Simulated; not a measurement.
Free-standing chains of the atoms of BiSe, named by their start (strip: triangular double chain, ladder: square double chain); atoms and period are relaxed, and energies count from relaxed bulk BiSe (Fm-3m, 29.25 Å³/atom, gap on the mesh 0.00 eV).

Method: DFT PBE, scalar-relativistic, plane waves, PAW.

Cutoff 420 eV, Gaussian smearing of 0.05 eV, energies at zero smearing, symmetry of each start kept, collinear spin where a moment is listed.

```
          start atoms k mesh excess energy (eV per host atom) period (Å) highest filled level or Fermi level under vacuum (eV) size of the moment (μB per cell)
   linear chain      2  1×1×12                             0.854       5.362                                                   4.65                              0.00
dimerised chain      2  1×1×12                             0.852       5.428                                                   4.71                              0.00
   zigzag chain      2  1×1×13                             0.479       4.006                                                      -                              0.06
   ladder chain      4  1×1×12                             0.342       5.790                                                      -                              0.00
    strip chain      2  1×1×22                             0.798       2.987                                                      -                              0.00
```

Zero in every row: gap on the mesh (eV).

Spin-orbit coupling is left out, which matters for the bands of heavy elements.

Each run keeps its start's symmetry and one magnetic start, so lower states can exist. Rows stand on unlike meshes and boxes, so starts that end alike can differ by a few hundredths of an eV per atom.

Cost: 6 timed runs behind this (PBE cell relaxation; inputs of 2 to 4 atoms) needed 5.7 s to 3 min of wall time each (median 98 s), on 2 threads of Arm Neoverse V1. Launch command: `dft run input.yaml --threads 2 --pin off --max-ram 5120MiB --backend cpu --events-out ev --progress --plain --runs-dir out`. The machines were shared, so the times are rough. The program was a development build.
